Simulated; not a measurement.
ScB2:

```
CELL_PARAMETERS angstrom
3.15000 0.00000 0.00000
-1.57500 2.72798 0.00000
0.00000 0.00000 3.52000
ATOMIC_POSITIONS crystal
Sc 0.00000 0.00000 0.00000
B 0.66667 0.33333 0.50000
B 0.33333 0.66667 0.50000
```

Base run:

```yaml
Program: an electronic-structure code
Functional: PBEsol
Potentials_or_basis: built-in PAW
Cutoff: 420 eV
Density_cutoff: 1680 eV
k_mesh: 10 × 10 × 8
Occupations: fermi-dirac, width 0.05 eV
Spin: no spin polarisation
Hubbard_terms: Sc d U = 8 eV
```

Its results: band gap on the k mesh none (metal or under the smearing width); pressure 6.7 GPa.

The run is repeated on the same cell with these changes: hubbard terms from Sc d U = 8 eV to none; hubbard projectors from ortho-atomic (the default) to none. What comes out?

Band gap on the k mesh none (metal or under the smearing width); pressure -4.9 GPa.

Caveats: the PAW data sets come from PBE, with cores solved anew for the run's functional, which leaves a small shift of forces and pressure; U without spin polarisation on a metal has little footing (some runs); the U is typed as a test and isn't derived for this compound (some runs).

Not every run made on this cell is shown here.

Wall time of the runs with 3 atoms in the input: PBEsol band structure, 0.87 s; PBEsol+U band structure, 1.3 s. They ran on 2 threads of AMD EPYC 9R45 (Zen 5). This isn't a like-for-like benchmark. The hosts were shared, so the times are rough. The program was a development build.
